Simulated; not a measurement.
Input of a run:

The input input.yaml:

```yaml
crystal:
  lattice:
    - [4.258, 0.0, 0.0]
    - [0.0, 4.258, 0.0]
    - [0.0, 0.0, 4.258]
  atoms:
    - { symbol: Au, position: [0.0, 0.0, 0.0] }
    - { symbol: Cs, position: [0.5, 0.5, 0.5] }
hamiltonian:
  xc: lda
  pseudopotentials: { kind: paw }
kpoints:
  mp_grid: { grid: [6, 6, 6] }
  band_path:
    path:
      - [[0.0, 0.0, 0.0], [0.0, 0.5, 0.0], [0.5, 0.5, 0.0], [0.0, 0.0, 0.0], [0.5, 0.5, 0.5], [0.0, 0.5, 0.0]]
      - [[0.5, 0.5, 0.0], [0.5, 0.5, 0.5]]
    npoints: 14
scf:
  occupations: { method: fermi_dirac, width: 0.05 }
  n_extra_bands: 6
output:
  forces: true
  stress: true
  eigenvalues: true
  fatbands: true
```

Potentials or basis: built-in PAW.

Run with:

```sh
$ dft run input.yaml --threads 2 --pin off --max-ram 5632MiB --backend cpu --events-out ev --progress --plain --runs-dir out
```

(1) What does it give for the band gap along the path?

(2) Predict the pressure.

(3) Estimate the band gap on the k mesh.

## Answers

(1) 0.89 eV, indirect (least direct gap 1.56 eV).

(2) -2.2 GPa.

(3) 0.89 eV, indirect (least direct gap 1.56 eV).

Caveat: spin-orbit coupling is left out, which moves the levels of the heavy elements; the PAW data sets come from PBE, with cores solved anew for the run's functional, which leaves a small shift of forces and pressure.

The LDA band structure behind this (2 atoms in its input) took 3.2 s of wall time on 2 threads of Arm Neoverse V1, with a peak memory of 0.33 GiB. The host was shared, so the time is rough. The program was a development build.
